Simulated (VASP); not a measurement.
Here is a VASP 6.6.1 calculation.

File INCAR:

```
PREC = Accurate
ENCUT = 300
EDIFF = 1E-7
ISMEAR = 0
SIGMA = 0.03
LREAL = False
LASPH = True
NELM = 80
ALGO = Normal
ISIF = 3
LWAVE = False
LCHARG = False
GGA = PE
IBRION = 2
NSW = 90
EDIFFG = -0.005
KPAR = 2
```

Contents of KPOINTS:

```
regular mesh
0
Gamma
  3 3 5
```

POSCAR

```
As2Ru                                   
1.0
    5.4758066172      0.0000000000      0.0000000000
   -0.0000000000      6.2374515177      0.0000000000
    0.0000000000      0.0000000000      3.0130552860
  As              Ru            
     4     2
Direct
     0.1707421115814386    0.3651570228297336    0.0000000000000000
     0.8292578884185614    0.6348429771702663    0.0000000000000000
     0.6707421115814386    0.1348429771702663    0.5000000000000000
     0.3292578884185615    0.8651570228297337    0.5000000000000000
     0.0000000000000000    0.0000000000000000    0.0000000000000000
     0.5000000000000000    0.5000000000000000    0.5000000000000000
```

Potentials or basis: VASP PAW PBE potentials, release 64 (As, Ru).

Run with:

```sh
$ cat potpaw_PBE.64/As/POTCAR potpaw_PBE.64/Ru/POTCAR > POTCAR
$ mpirun -np 2 vasp_std > vasp.out
```

Q: What does it give for the band gap on the k mesh?

A: 0.60 eV, indirect (least direct gap 0.99 eV).

Forces in eV/Å, atoms in the order of the input:
```
As   0.003 -0.001  0.000
As  -0.003  0.001  0.000
As   0.003  0.001  0.000
As  -0.003 -0.001  0.000
Ru   0.000  0.000  0.000
Ru   0.000  0.000  0.000
```

Caveat: the relaxation stopped at its first step, so nothing moved; an odd mesh through Γ misses points on the zone boundary, where band edges often lie.

Timing: the PBE cell relaxation behind this (6 atoms in its input) took 11 s of wall time on 2 MPI ranks of Intel Xeon Platinum 8488C (Sapphire Rapids). The host was shared with other jobs.
